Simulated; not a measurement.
## Calculated electric field gradients for Si₃N₄

The cell is an entry of the Crystallography Open Database (COD), its atoms then relaxed with PBE in this cell.

```yaml
crystal:
  lattice:
    - [7.76960, 0.00000, 0.00000]
    - [-3.88480, 6.72867, 0.00000]
    - [0.00000, 0.00000, 5.63180]
  atoms:
    - { symbol: Si, position: [0.08234, 0.51198, 0.69104] }
    - { symbol: Si, position: [0.48802, 0.57036, 0.69104] }
    - { symbol: Si, position: [0.42964, 0.91766, 0.69104] }
    - { symbol: Si, position: [0.51198, 0.08234, 0.19104] }
    - { symbol: Si, position: [0.57036, 0.48802, 0.19104] }
    - { symbol: Si, position: [0.91766, 0.42964, 0.19104] }
    - { symbol: Si, position: [0.25353, 0.16753, 0.48413] }
    - { symbol: Si, position: [0.83247, 0.08601, 0.48413] }
    - { symbol: Si, position: [0.91399, 0.74647, 0.48413] }
    - { symbol: Si, position: [0.16753, 0.25353, 0.98413] }
    - { symbol: Si, position: [0.08601, 0.83247, 0.98413] }
    - { symbol: Si, position: [0.74647, 0.91399, 0.98413] }
    - { symbol: N, position: [0.00000, 0.00000, 0.48511] }
    - { symbol: N, position: [0.00000, 0.00000, 0.98511] }
    - { symbol: N, position: [0.33333, 0.66667, 0.63313] }
    - { symbol: N, position: [0.66667, 0.33333, 0.13313] }
    - { symbol: N, position: [0.65574, 0.61012, 0.46392] }
    - { symbol: N, position: [0.38988, 0.04562, 0.46392] }
    - { symbol: N, position: [0.95438, 0.34426, 0.46392] }
    - { symbol: N, position: [0.61012, 0.65574, 0.96392] }
    - { symbol: N, position: [0.04562, 0.38988, 0.96392] }
    - { symbol: N, position: [0.34426, 0.95438, 0.96392] }
    - { symbol: N, position: [0.31580, 0.31859, 0.73093] }
    - { symbol: N, position: [0.68141, 0.99721, 0.73093] }
    - { symbol: N, position: [0.00279, 0.68420, 0.73093] }
    - { symbol: N, position: [0.31859, 0.31580, 0.23093] }
    - { symbol: N, position: [0.99721, 0.68141, 0.23093] }
    - { symbol: N, position: [0.68420, 0.00279, 0.23093] }
```

Sites (sets of like atoms) are named by element and the number of their first atom in this list.

Level of theory: DFT, PBE, plane waves and PAW, scalar-relativistic, 420 eV cutoff, Γ-centred 4×4×5 k-points, Fermi–Dirac smearing 0.02 eV.

V_zz is the principal component of the electric field gradient with the largest magnitude, η = (V_xx − V_yy)/V_zz and C_Q = eQV_zz/h. Directions are in the Cartesian axes of the cell vectors above, for the atom listed; none is given where the gradient is under 0.02 or η is above 0.95.

(1) What field gradients does the calculation give at each kind of site?

Answers

(1) 

```tsv
site	first atom	first shell	V_zz (10²¹ V/m²)	η	direction of V_zz (x, y, z)
Si1	1	4 N at 1.73–1.75 Å	1.54	1.00	–
Si7	7	4 N at 1.73–1.74 Å	0.88	0.72	-0.31 0.72 -0.62
N13	13	3 Si at 1.74 Å	-5.54	0.00	0.00 0.00 1.00
N15	15	3 Si at 1.73 Å	-3.83	0.00	0.00 0.00 1.00
N17	17	3 Si at 1.74–1.75 Å	-4.59	0.12	-0.55 0.77 -0.32
N23	23	3 Si at 1.73–1.75 Å	-4.43	0.11	0.88 -0.29 0.39
```

An axis of threefold or higher order runs through N13 and N15, so V_zz lies along it and η is zero. At N17 and N23 V_zz stands upright on the plane through its three neighbours (within 4°) in each case.

The database entry as given showed forces above 3 eV/Å or a pressure above 30 GPa, though relaxing it moves no atom far. Where η is near 1 the sign of V_zz means little.

The relaxation (4 steps) took 2.6 min of wall time (2.6 min of CPU time) and 0.78 GiB at its peak, on 1 thread of Arm Neoverse V2 (aarch64; 32 cores open to the job, memory cap 2.5 GiB, no GPU), a shared host with a load of 0.4 a core.
